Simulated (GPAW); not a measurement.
# Cr (P6_3/mmc) in GPAW: relaxation of cell and atoms with PBEsol

Aim: the relaxation of cell and atoms of Cr with PBEsol.

Everything below comes from runs of GPAW 26.7.0. Logs are shortened: lines on timing, memory, paths and dates and some standing lists are left out, and cuts for length are marked. The log counts tension as positive stress, the text compression.

## 1. Starting point

Symmetry: P6_3/mmc, No. 194, hexagonal system. The conventional cell has a = 2.714 Å, b = 2.714 Å, c = 4.410 Å, α = 90.00°, β = 90.00°, γ = 120.00°. Cr (site symmetry -6m2) is surrounded by 12 Cr at 2.71 Å.

This isn't the form of Cr at room conditions, which is bcc.

## 2. Relaxation of cell and atoms, PBEsol, collinear spin, ferromagnetic start, target pressure 30 GPa, at which the enthalpy is minimised

Contents of run.py:

```python
from ase import Atoms
from ase.filters import FrechetCellFilter
from ase.io import write
from ase.optimize import BFGS
from ase.units import GPa
from gpaw import GPAW, PW, setup_paths

setup_paths.insert(0, '.')

atoms = Atoms(['Cr', 'Cr'],
              cell=[[2.714, 0.0, 0.0],
                    [-1.357, 2.3503929459, 0.0],
                    [0.0, 0.0, 4.41]],
              scaled_positions=[[0.6666666667, 0.3333333333, 0.75],
                                [0.3333333333, 0.6666666667, 0.25]],
              pbc=True)
atoms.set_initial_magnetic_moments([3.0, 3.0])

calc = GPAW(mode=PW(600),
            xc='PBEsol',
            kpts={'size': (8, 8, 5), 'gamma': True},
            occupations={'name': 'fermi-dirac', 'width': 0.05},
            nbands=17,
            convergence={'density': 1e-05, 'forces': 0.0001},
            maxiter=150,
            txt='gpaw.txt')
atoms.calc = calc
opt = BFGS(FrechetCellFilter(atoms, scalar_pressure=30 * GPa), trajectory='relax.traj', logfile='-')
done = opt.run(fmax=0.02, steps=60)
calc.write('gs.gpw')
write('result.traj', atoms)
print('Converged:', done)
print('Cell:', atoms.cell.cellpar().round(4))
print('Volume:', round(atoms.get_volume(), 4))
print(atoms.get_scaled_positions().round(5))
```

Potentials or basis: PAW data sets generated in the run's folder for this functional, pw.

Launch:

```bash
gpaw-setup -f PBEsol Cr
OMP_NUM_THREADS=1 python run.py
```

gpaw.txt:

```text
__  _  _
 | _ |_)|_||  |
 |__||  | ||/\| - 26.7.0

Input parameters:
  mode=PW(ecut=600.0),
  convergence={'density': 1e-05, 'forces': 0.0001},
  kpts=MonkhorstPack(size=(8, 8, 5), gamma=True),
  maxiter=150,
  nbands=17,
  occupations=Occupations(name='fermi-dirac', width=0.05),
  xc=XC(name='PBEsol')

Diagonalizing LCAO Hamiltonian
Converting LCAO to pw mode

          Cr

        Cr

Atoms  # Å, Bohr magnetons
|   | symbol |         x |        y |        z |    initial magnetic moments |
|---|--------|-----------|----------|----------|-----------------------------|
| 0 |     Cr |  1.357000 | 0.783464 | 3.307500 | ( 0.0000,  0.0000,  3.0000) |
| 1 |     Cr | -0.000000 | 1.566929 | 1.102500 | ( 0.0000,  0.0000,  3.0000) |

Unit cell  # Å
| periodic |         x |        y |        z |  lengths |     angles |
|----------|-----------|----------|----------|----------|------------|
|      yes |  2.714000 | 0.000000 | 0.000000 | 2.714000 |  90.000000 |
|      yes | -1.357000 | 2.350393 | 0.000000 | 2.714000 |  90.000000 |
|      yes |  0.000000 | 0.000000 | 4.410000 | 4.410000 | 120.000000 |

Number of symmetries: 12
Symmetry operations  # r_c * U_cc + t_c -> r_c
|    | kind |            matrix            |
|----|------|------------------------------|
|  0 |  σ   |  1, 1, 0,  0,-1, 0,  0, 0, 1 |
|  1 |  S6  |  1, 1, 0, -1, 0, 0,  0, 0,-1 |
|  2 |  E   |  1, 0, 0,  0, 1, 0,  0, 0, 1 |
|  3 |  C2  |  1, 0, 0, -1,-1, 0,  0, 0,-1 |
|  4 |  C2  |  0, 1, 0,  1, 0, 0,  0, 0,-1 |
|  5 |  C3  |  0, 1, 0, -1,-1, 0,  0, 0, 1 |
|  6 |  S6  |  0,-1, 0,  1, 1, 0,  0, 0,-1 |
|  7 |  σ   |  0,-1, 0, -1, 0, 0,  0, 0, 1 |
|  8 |  σ   | -1, 0, 0,  1, 1, 0,  0, 0, 1 |
|  9 |  i   | -1, 0, 0,  0,-1, 0,  0, 0,-1 |
| 10 |  C3  | -1,-1, 0,  1, 0, 0,  0, 0, 1 |
| 11 |  C2  | -1,-1, 0,  0, 1, 0,  0, 0,-1 |
[... 162 lines left out ...]
|          2 |         7.666 |     1.000 |         8.418 |     0.281 |
|          3 |         7.666 |     1.000 |         8.483 |     0.096 |
|          4 |         7.717 |     1.000 |         8.483 |     0.096 |
|          5 |         8.027 |     0.999 |         8.863 |     0.000 |
|          6 |         8.027 |     0.999 |         8.863 |     0.000 |
|          7 |         8.465 |     0.131 |         9.129 |     0.000 |
|          8 |         8.465 |     0.131 |         9.356 |     0.000 |
|          9 |         8.811 |     0.000 |         9.356 |     0.000 |
|         10 |         9.688 |     0.000 |        10.613 |     0.000 |
|         11 |         9.688 |     0.000 |        10.613 |     0.000 |
|        ... |               |           |               |           |
|         16 |        20.229 |     0.000 |        20.829 |     0.000 |

No gap
No difference between direct/indirect transitions

Stress tensor  # eV/Ang^3
|         x |         y |        z |
|-----------|-----------|----------|
|  0.202680 | -0.000000 | 0.000000 |
| -0.000000 |  0.202680 | 0.000000 |
|  0.000000 |  0.000000 | 0.185752 |

Forces  # eV/Ang
|        x |        y |        z |
|----------|----------|----------|
| -0.00000 | -0.00000 | -0.00000 |  # Cr   0
|  0.00000 | -0.00000 |  0.00000 |  # Cr   1

Interpolating wave functions to new cell
[... 5 lines left out ...]
Atoms  # Å, Bohr magnetons
|   | symbol |         x |        y |        z |    initial magnetic moments |
|---|--------|-----------|----------|----------|-----------------------------|
| 0 |     Cr |  1.304867 | 0.753365 | 3.185847 | ( 0.0000,  0.0000,  0.8590) |
| 1 |     Cr | -0.000000 | 1.506731 | 1.061949 | ( 0.0000,  0.0000,  0.8590) |

Unit cell  # Å
| periodic |         x |        y |        z |  lengths |     angles |
|----------|-----------|----------|----------|----------|------------|
|      yes |  2.609734 | 0.000000 | 0.000000 | 2.609734 |  90.000000 |
|      yes | -1.304867 | 2.260096 | 0.000000 | 2.609734 |  90.000000 |
|      yes |  0.000000 | 0.000000 | 4.247796 | 4.247796 | 120.000000 |

Number of symmetries: 12
Symmetry operations  # r_c * U_cc + t_c -> r_c
|    | kind |            matrix            |
|----|------|------------------------------|
|  0 |  σ   |  1, 1, 0,  0,-1, 0,  0, 0, 1 |
|  1 |  S6  |  1, 1, 0, -1, 0, 0,  0, 0,-1 |
|  2 |  E   |  1, 0, 0,  0, 1, 0,  0, 0, 1 |
|  3 |  C2  |  1, 0, 0, -1,-1, 0,  0, 0,-1 |
|  4 |  C2  |  0, 1, 0,  1, 0, 0,  0, 0,-1 |
|  5 |  C3  |  0, 1, 0, -1,-1, 0,  0, 0, 1 |
|  6 |  S6  |  0,-1, 0,  1, 1, 0,  0, 0,-1 |
|  7 |  σ   |  0,-1, 0, -1, 0, 0,  0, 0, 1 |
|  8 |  σ   | -1, 0, 0,  1, 1, 0,  0, 0, 1 |
|  9 |  i   | -1, 0, 0,  0,-1, 0,  0, 0,-1 |
| 10 |  C3  | -1,-1, 0,  1, 0, 0,  0, 0, 1 |
| 11 |  C2  | -1,-1, 0,  0, 1, 0,  0, 0,-1 |
[... 198 lines left out ...]
Atoms  # Å, Bohr magnetons
|   | symbol |         x |        y |        z |    initial magnetic moments |
|---|--------|-----------|----------|----------|-----------------------------|
| 0 |     Cr |  1.180692 | 0.681673 | 2.942130 | ( 0.0000,  0.0000,  0.2337) |
| 1 |     Cr | -0.000000 | 1.363346 | 0.980709 | ( 0.0000,  0.0000,  0.2337) |

Unit cell  # Å
| periodic |         x |        y |         z |  lengths |     angles |
|----------|-----------|----------|-----------|----------|------------|
|      yes |  2.361385 | 0.000000 | -0.000000 | 2.361385 |  90.000000 |
|      yes | -1.180692 | 2.045019 | -0.000000 | 2.361385 |  90.000000 |
|      yes |  0.000000 | 0.000000 |  3.922839 | 3.922839 | 120.000000 |

Number of symmetries: 12
Symmetry operations  # r_c * U_cc + t_c -> r_c
|    | kind |            matrix            |
|----|------|------------------------------|
|  0 |  σ   |  1, 1, 0,  0,-1, 0,  0, 0, 1 |
|  1 |  S6  |  1, 1, 0, -1, 0, 0,  0, 0,-1 |
|  2 |  E   |  1, 0, 0,  0, 1, 0,  0, 0, 1 |
|  3 |  C2  |  1, 0, 0, -1,-1, 0,  0, 0,-1 |
|  4 |  C2  |  0, 1, 0,  1, 0, 0,  0, 0,-1 |
|  5 |  C3  |  0, 1, 0, -1,-1, 0,  0, 0, 1 |
|  6 |  S6  |  0,-1, 0,  1, 1, 0,  0, 0,-1 |
|  7 |  σ   |  0,-1, 0, -1, 0, 0,  0, 0, 1 |
|  8 |  σ   | -1, 0, 0,  1, 1, 0,  0, 0, 1 |
|  9 |  i   | -1, 0, 0,  0,-1, 0,  0, 0,-1 |
| 10 |  C3  | -1,-1, 0,  1, 0, 0,  0, 0, 1 |
| 11 |  C2  | -1,-1, 0,  0, 1, 0,  0, 0,-1 |
[... 178 lines left out ...]
Stress tensor  # eV/Ang^3
|         x |         y |         z |
|-----------|-----------|-----------|
| -0.406975 |  0.000000 |  0.000000 |
|  0.000000 | -0.406975 | -0.000000 |
|  0.000000 | -0.000000 | -0.493007 |

Forces  # eV/Ang
|       x |        y |        z |
|---------|----------|----------|
| 0.00000 |  0.00000 | -0.00003 |  # Cr   0
| 0.00000 | -0.00000 |  0.00003 |  # Cr   1

Interpolating wave functions to new cell

          Cr

        Cr

Atoms  # Å, Bohr magnetons
|   | symbol |         x |        y |        z |    initial magnetic moments |
|---|--------|-----------|----------|----------|-----------------------------|
| 0 |     Cr |  1.223075 | 0.706143 | 3.042542 | ( 0.0000,  0.0000, -0.0000) |
| 1 |     Cr | -0.000000 | 1.412285 | 1.014180 | ( 0.0000,  0.0000, -0.0000) |
[... 197 lines left out ...]
Stress tensor  # eV/Ang^3
|         x |         y |         z |
|-----------|-----------|-----------|
| -0.126238 |  0.000000 | -0.000000 |
| -0.000000 | -0.126238 |  0.000000 |
|  0.000000 |  0.000000 | -0.213239 |

Forces  # eV/Ang
|        x |       y |        z |
|----------|---------|----------|
| -0.00000 | 0.00000 |  0.00000 |  # Cr   0
|  0.00000 | 0.00000 | -0.00000 |  # Cr   1

Interpolating wave functions to new cell

          Cr

        Cr

Atoms  # Å, Bohr magnetons
|   | symbol |         x |        y |        z |    initial magnetic moments |
|---|--------|-----------|----------|----------|-----------------------------|
| 0 |     Cr |  1.214972 | 0.701464 | 3.042696 | ( 0.0000,  0.0000,  0.0000) |
| 1 |     Cr | -0.000000 | 1.402929 | 1.014232 | ( 0.0000,  0.0000,  0.0000) |
[... 416 lines left out ...]
Stress tensor  # eV/Ang^3
|         x |         y |         z |
|-----------|-----------|-----------|
| -0.193399 |  0.000000 |  0.000000 |
|  0.000000 | -0.193399 |  0.000000 |
|  0.000000 |  0.000000 | -0.270086 |

Forces  # eV/Ang
|       x |        y |        z |
|---------|----------|----------|
| 0.00000 | -0.00000 | -0.00000 |  # Cr   0
| 0.00000 |  0.00000 |  0.00000 |  # Cr   1

Interpolating wave functions to new cell

          Cr

        Cr

Atoms  # Å, Bohr magnetons
|   | symbol |         x |        y |        z |    initial magnetic moments |
|---|--------|-----------|----------|----------|-----------------------------|
| 0 |     Cr |  1.184728 | 0.684003 | 3.131994 | ( 0.0000,  0.0000,  0.0000) |
| 1 |     Cr | -0.000000 | 1.368006 | 1.043997 | ( 0.0000,  0.0000,  0.0000) |
[... 420 lines left out ...]
Stress tensor  # eV/Ang^3
|         x |         y |         z |
|-----------|-----------|-----------|
| -0.211342 |  0.000000 |  0.000000 |
|  0.000000 | -0.211342 | -0.000000 |
|  0.000000 | -0.000000 | -0.219134 |

Forces  # eV/Ang
|        x |       y |        z |
|----------|---------|----------|
| -0.00000 | 0.00000 | -0.00002 |  # Cr   0
|  0.00000 | 0.00000 |  0.00002 |  # Cr   1

Interpolating wave functions to new cell

          Cr

        Cr

Atoms  # Å, Bohr magnetons
|   | symbol |         x |        y |        z |    initial magnetic moments |
|---|--------|-----------|----------|----------|-----------------------------|
| 0 |     Cr |  1.190517 | 0.687345 | 3.168072 | ( 0.0000,  0.0000, -0.0000) |
| 1 |     Cr | -0.000000 | 1.374690 | 1.056025 | ( 0.0000,  0.0000, -0.0000) |
[... 205 lines left out ...]
Forces  # eV/Ang
|        x |        y |        z |
|----------|----------|----------|
| -0.00000 |  0.00000 | -0.00001 |  # Cr   0
|  0.00000 | -0.00000 |  0.00001 |  # Cr   1

# Writing to gs.gpw (mode='')
```

Wall time 2.6 min (1 thread of Arm Neoverse V2, shared host); peak memory 0.28 GiB.

Results:

| Quantity | Value |
| --- | --- |
| Free energy | -19.1807 eV |
| Relaxed volume | 10.37 Å³/atom |
| Relaxed cell | a = 2.381 Å, b = 2.381 Å, c = 4.224 Å, α = 90.00°, β = 90.00°, γ = 120.00° |
| Space group after relaxing (to 0.05 Å) | P6_3/mmc (No. 194) |
| Energy change on relaxing (the enthalpy is what falls) | -264.5 meV/atom |
| Ionic steps | 9 |
| Pressure after relaxing | 30.1 GPa |
| Band gap on the k mesh | none (metal or under the smearing width) |
| Net moment | 0.00 μB per cell |

Stress tensor (GPa, compression positive):
```
30.09  0.00  0.00
 0.00 30.09  0.00
 0.00  0.00 30.18
```

Step by step:
```csv
step,energy change (eV),largest force (eV/Å),pressure (GPa),volume (Å³)
1,0.0000,0.0000,-31.57,28.13
2,-0.4921,0.0000,-19.36,25.05
3,0.0771,0.0000,69.80,18.94
4,-0.5167,0.0000,24.87,21.02
5,-0.4776,0.0000,29.72,20.75
6,-0.4430,0.0000,35.08,20.46
7,-0.4345,0.0000,38.27,20.30
8,-0.4821,0.0000,34.28,20.51
9,-0.5289,0.0000,30.12,20.74
```

Final structure:
```
Cr
1.0
     2.38103    0.00000    0.00000
    -1.19052    2.06204    0.00000
     0.00000    0.00000    4.22410
Cr
2
Cartesian
  1.1905 0.6873 3.1681
  0.0000 1.3747 1.0560
```

Caveat: each step starts from the last one's moments, so a moment once lost doesn't come back; the starting moments collapsed, and a magnetic state may lie lower; the real-space grid changes only in steps as the cell moves; the volume moved by over 15 % at a fixed basis, so the end points are rough.
